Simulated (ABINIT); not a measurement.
The system is TaRu.

```
CELL_PARAMETERS angstrom
1.65412 -2.34161 0.00000
1.65412 2.34161 0.00000
0.00000 0.00000 4.16242
ATOMIC_POSITIONS crystal
Ta 0.50000 0.50000 0.50000
Ru 0.00000 0.00000 0.00000
```

The cell comes from a database or a generator and needn't be the stable form of this composition.

Base run:

| Property | Result |
| --- | --- |
| Program | ABINIT 10.8.3 (patched build) |
| Functional | revPBE |
| Potentials or basis | JTH PAW PBE v2.0 |
| Cutoff | 626 eV |
| k mesh | 10 × 10 × 7 |
| Occupations | fermi-dirac, width 0.05 eV |
| Spin | no spin polarisation |

Its results: band gap on the k mesh none (metal or under the smearing width); pressure 1.7 GPa.

Task: After a change of settings the same cell gave: band gap on the k mesh none (metal or under the smearing width); pressure -13.7 GPa. Which change was it?
A. functional from revPBE to RPBE
B. functional from revPBE to PW91
C. functional from revPBE to LDA
D. functional from revPBE to SCAN

Result: C.

LDA binds more tightly than revPBE, so the same cell stands under less pressure.

Caveats: the PAW data sets were made with another functional, which shifts forces and pressure a little.

Time and hardware: 11 timed runs behind this (inputs of 2 atoms) took 1.7 to 6.7 min of wall time each (median 1.8 min), on one thread of Arm Neoverse V1. For example: LDA single point, 1.7 min; revPBE single point, 1.7 min; RPBE single point, 1.7 min; SCAN single point, 6.7 min. The times give a sense of scale, and aren't a controlled comparison. The hosts were shared with other jobs.
